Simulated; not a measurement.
## Run on GdCd2 (P6/mmm) — anisotropy by the force theorem

Level of theory: DFT, PBE, PAW with the program's default frozen-core files, scalar-relativistic.

Command: `dft run input.yaml --threads 2 --pin off --max-ram 6144MiB --backend cpu --events-out ev --progress --plain --runs-dir out`

```yaml
crystal:
  lattice:
    - [4.9646396048, 0.0, 0.0]
    - [-2.4823198024, 4.2995040184, 0.0]
    - [0.0, 0.0, 3.4808024]
  atoms:
    - { symbol: Gd, position: [0.0, 0.0, 0.0], spin: 7.1 }
    - { symbol: Cd, position: [0.6666666667, 0.3333333333, 0.5] }
    - { symbol: Cd, position: [0.3333333333, 0.6666666667, 0.5] }
magnetization:
  spin_polarized: true
kpoints:
  mp_grid: { grid: [7, 7, 9] }
scf:
  occupations: { method: fermi_dirac, width: 0.025 }
hamiltonian:
  xc: pbe
  pseudopotentials: { kind: paw }
output:
  eigenvalues: false
  eigenstates:
    nscf_kmesh: { grid: [11, 11, 13] }
    top_band: c56
    magnetocrystalline_anisotropy:
      directions: [[0.0, 0.0, 1.0], [1.0, 0.0, 0.0], [0.8660254, 0.5, 0.0]]
  write_density: true
  write_potential: true
  elf: true
  volumetric_format: npy
```

The program prints:

```
settings of this run that can trade accuracy for cost: output.eigenvalues: false. Do not mix this run's numbers with those of runs without the same settings; the input reference describes each key
Engine: dft
Pseudopotentials: kind: paw
Pseudopotential: Gd, paw, valence charge 18, recommended cutoff 420 eV (normal), Gd.paw
Pseudopotential: Cd, paw, valence charge 20, recommended cutoff 420 eV (normal), Cd.paw
Functional definition: PBE
  parameter kappa = 0.804
  parameter beta = 0.06672455060314922
  exchange = pbe_x(kappa = kappa, mu = beta*pi^2/3)
  correlation = pbe_c(beta = beta)
Crystal: 3 atoms, lattice volume = 74.299 Å³
Basis set: ecut = 420 eV, 1469 PW (Γ)
Bands: 40, of which v1, the nominal top of the filled ones, is band 29 counted from 1 (28 counted from 0)
Symmetry: 24 space group operations
Space group: P6/mmm (ITA 191), of the structure as read, at distance tolerance 4.2e-5 Å
Magnetic group: BNS 191.233 (UNI 1463), of the structure as read, at distance tolerance 4.2e-5 Å
k-points: 40 of 441
Non-local potential: Gd, projectors of the file, l = 0: 3, l = 1: 2, l = 2: 2, l = 3: 3
Non-local potential: Cd, projectors of the file, l = 0: 3, l = 1: 2, l = 2: 2, l = 3: 1
PAW form: soft (Blöchl's): semilocal exchange-correlation on the pseudo side does not see the compensation charge
PAW one-centre angular grid: Gd, 590 points (default); XC on 64 Gauss nodes
PAW one-centre angular grid: Cd, 590 points (default); XC on 64 Gauss nodes
Initial density: superposition of atomic densities (chi_scale 0.1, normalization cell)
Starting moments: Σ|m| = 7.1 μB on 1 of 3 sites
Initial wavefunctions: pseudopotential atomic-orbital guess
Functional: x = pbe(κ = 0.804, μ = 0.2195149727645171), c = pbe(β = 0.06672455060314922)
iter 1 solved again at ethr=2.74e-3 eV; its pass at ethr=3.10e-3 eV (dr2=1.59e0 eV) is discarded
SCF iter   1: F=—  HF=-25842.446350 eV  |F-HF|=—  |Δ(HF+E_count)|=         —  Δρ=2.34e-2 (↑2.04e-2 ↓2.34e-2)  dr2=1.59e0  dr2_m=8.21e-2  M=7.181 μB ∫|m|=7.186 μB  β_m=0.30  ethr=2.74e-3  ⟨swp⟩=1.0  Hψ=14570  notcnv=0
[...]
Per-site moments (μB) at R_I (Å): [(7.149498809079985, 1.3832520929059509), (0.01019493699623322, 1.1823636050587814), (0.010194936996233228, 1.1823636050587814)]
Free energy (F): -25842.172911 eV
Harris-Foulkes:  -25842.172911 eV  (|F-HF|=8.83e-9)
Internal energy: -25842.168069 eV  (E = F + TS)
E sigma→0 (E₀):  -25842.170490 eV
Entropy (-TS):   -0.004842 eV (-1.614 meV/atom)
Fermi energy:    13.853929 eV
--- Per-component energies (eV) ---
  E_band       = -811.788330
  E_kinetic    = 1411.259141
  E_local      = -8201.299850  (includes V_loc(G=0)·N_el)
  E_nonlocal   = 353.417306
  E_hartree    = 3750.301525
  E_xc         = -588.262887
  E_vxc        = -698.339299  (∫ρ·V_xc dr)
  E_paw        = -14612.030564  (= ΣΔE_a)
  E_vpaw       = -1177.423329  (= ΣTr[D̂ρ^β])
  E_aug_tail   = 0.000027  (compensation charges beyond the density's cutoff)
  E_ewald      = -7955.552767
  E_smearing   = -0.004842  (= −TS)
  E_closure    = -0.000000  (closes the sum)
  Σ components = -25842.172911   (vs F -25842.172911, Δ=0.00e0)
--- Band table (eV; the first three rows and the last of 80) ---
  k-point 0 ↑: bands = ["-88.8274", "-88.8219", "-49.8774", "-49.8774", "-49.8754", "-49.8685", "-49.8378", "-49.8378", "-31.5150", "-8.9608", "-8.9608", "-8.6967", "4.7318", "5.1110", "5.1110", "5.2067", "5.2067", "5.3443", "5.3443", "5.3663", "5.6050", "5.6050", "6.4235", "9.0651", "9.0704", "9.0704", "9.0998", "9.1309", "9.1438", "9.1438", "12.8014", "12.8014", "13.1615", "15.2135", "17.3031",  …
  k-point 1 ↑: bands = ["-88.8274", "-88.8218", "-49.8774", "-49.8774", "-49.8759", "-49.8690", "-49.8378", "-49.8378", "-31.5112", "-8.9537", "-8.9537", "-8.7617", "4.7661", "5.1069", "5.1069", "5.1775", "5.1775", "5.3366", "5.3366", "5.4225", "5.5927", "5.5927", "6.6231", "9.0661", "9.0779", "9.0779", "9.1002", "9.1144", "9.1361", "9.1361", "12.9989", "12.9989", "13.4368", "15.3307", "16.2544",  …
  k-point 2 ↑: bands = ["-88.8274", "-88.8218", "-49.8773", "-49.8773", "-49.8771", "-49.8701", "-49.8377", "-49.8377", "-31.5014", "-8.9357", "-8.9357", "-8.9224", "4.8498", "5.0601", "5.0601", "5.1426", "5.1426", "5.3166", "5.3166", "5.5619", "5.5619", "5.5674", "7.2062", "9.0685", "9.0813", "9.0980", "9.0980", "9.1011", "9.1187", "9.1187", "13.5625", "13.5625", "13.7815", "15.2466", "15.2466",  …
  k-point 39 ↓: bands = ["-88.8168", "-88.8158", "-49.8733", "-49.8687", "-49.8674", "-49.8543", "-49.8460", "-49.8270", "-28.3472", "-6.8538", "-6.6169", "-6.6115", "4.6938", "4.8440", "4.9756", "5.0313", "5.1767", "5.2747", "5.5801", "5.7256", "5.7294", "5.9867", "10.4215", "11.0970", "13.2767", "13.6750", "13.9061", "14.2462", "14.2547", "14.2658", "14.3149", "14.3591", "14.4449", "14.4489", "1 …
settings of this run that can trade accuracy for cost: output.eigenvalues: false. Do not mix this run's numbers with those of runs without the same settings; the input reference describes each key
```

magnetocrystalline_anisotropy.tsv:

```
# direction_x	direction_y	direction_z	energy_mev	energy_tetrahedra_mev	beyond_first_order_mev	atom_0_mev	atom_1_mev	atom_2_mev	spread_mev	spread_tetrahedra_mev	orbital_0_along_direction_mub	orbital_1_along_direction_mub	orbital_2_along_direction_mub
# format = dft-magnetocrystalline-anisotropy/3
# nscf_kmesh_grid = 11 11 13
# nscf_kmesh_shift = 0 0 0
# n_bands = 85
# occupation_method = fermi_dirac
# smearing_width_ev = 0.025
# xc_rung = gga
# a1_ang = 4.9646 0 0
# a2_ang = -2.4823 4.2995 0
# a3_ang = 0 0 3.4808
# atom = 0 Gd 0 0 0
# atom = 1 Cd 0.66667 0.33333 0.5
# atom = 2 Cd 0.33333 0.66667 0.5
# kernel_functional = own
# kernel_scale = 1.0169
# goldstone_residual = 0.016853
# bands_end_over_fermi_ev = 36.286
# easy_direction_run = 1
# easy_direction_tetrahedra = 1
0	0	1	0	0	0.079586	0	0	0	0	0	0.16775	-0.0010421	-0.0010421
1	0	0	-1.0914	-1.4916	0.076788	-1.3541	0.12931	0.12931	0.55153	1.14	0.17974	-0.0015611	-0.0015611
0.86603	0.5	0	-1.0898	-1.4827	0.076743	-1.3527	0.12992	0.12992	0.56455	1.0788	0.17962	-0.0015541	-0.0015541
```

Site moments (μB): Gd1 7.15, Cd2 0.01, Cd3 0.01. Cell moment 7.46 μB.

The magnetic group in the log treats spin as a scalar label, without spin–orbit coupling.

Without U a semilocal functional puts the f levels too near the Fermi level, which can change moments and the order of magnetic states; site and cell moments are spin moments. With open f shells a run can end in a state that isn't the lowest. The magnetic state is the one that this cell and start allow. It needn't be the compound's measured order, which may need a larger cell or be absent.

It took 110 s on 2 threads of Arm Neoverse V1 (shared host), peak memory 0.86 GiB.
